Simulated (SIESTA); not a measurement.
# TaC under changes of volume

One of the cells (11.205 Å³/atom); the others are scaled copies at fixed shape and fractional positions:

```
Ta C
1.0
     0.00000    2.23772    2.23772
     2.23772    0.00000    2.23772
     2.23772    2.23772    0.00000
Ta C
1 1
Direct
  0.00000 0.00000 0.00000
  0.50000 0.50000 0.50000
```

* Program: SIESTA 5.4.2
* Functional: PBE
* Potentials or basis: PseudoDojo 0.4 standard (PBE files)
* Basis: DZP (energy shift 0.003 Ry; two zetas on semicore shells)
* Grid cutoff: 800 Ry
* Energy shift: 0.003 Ry
* k mesh: 10 × 10 × 10
* Occupations: fermi-dirac, width 0.05 eV
* Spin: no spin polarisation

```tsv
volume (Å³/atom)	energy over the lowest point (meV/atom)	pressure (GPa)
10.326	102.10	35.5
10.546	59.89	26.3
10.766	29.50	18.1
11.205	?	?
11.425	0.00	-2.4
11.645	7.27	-8.1
```

Task: What does the run at 11.205 Å³/atom give?

Result: Energy over the lowest point 0.67 meV/atom; pressure 3.6 GPa.

Worked out: A Birch-Murnaghan fit of order 3 (a polynomial in V^(-2/3)) to the other rows has its minimum at 11.33 Å³/atom with B0 = V·E''(V) = 314 GPa and B' = 4.2. It gives 0.68 meV/atom at 11.205 Å³/atom, against the run's 0.67, and -dE/dV = 3.6 GPa, against 3.6.

Energies are extrapolated to zero smearing.

Caveats: short orbitals over semicore shells can move pressures by several GPa; the basis of atomic orbitals isn't converged, which shifts pressures, moduli and gaps.

Timing: 6 timed runs behind this (PBE single point; inputs of 2 atoms) took 72 to 83 s of wall time each (median 77 s), on one thread of Arm Neoverse V1. Launch command of the longest: `siesta < TaC.fdf > TaC.out 2>&1`. The hosts were shared, so the times are rough.
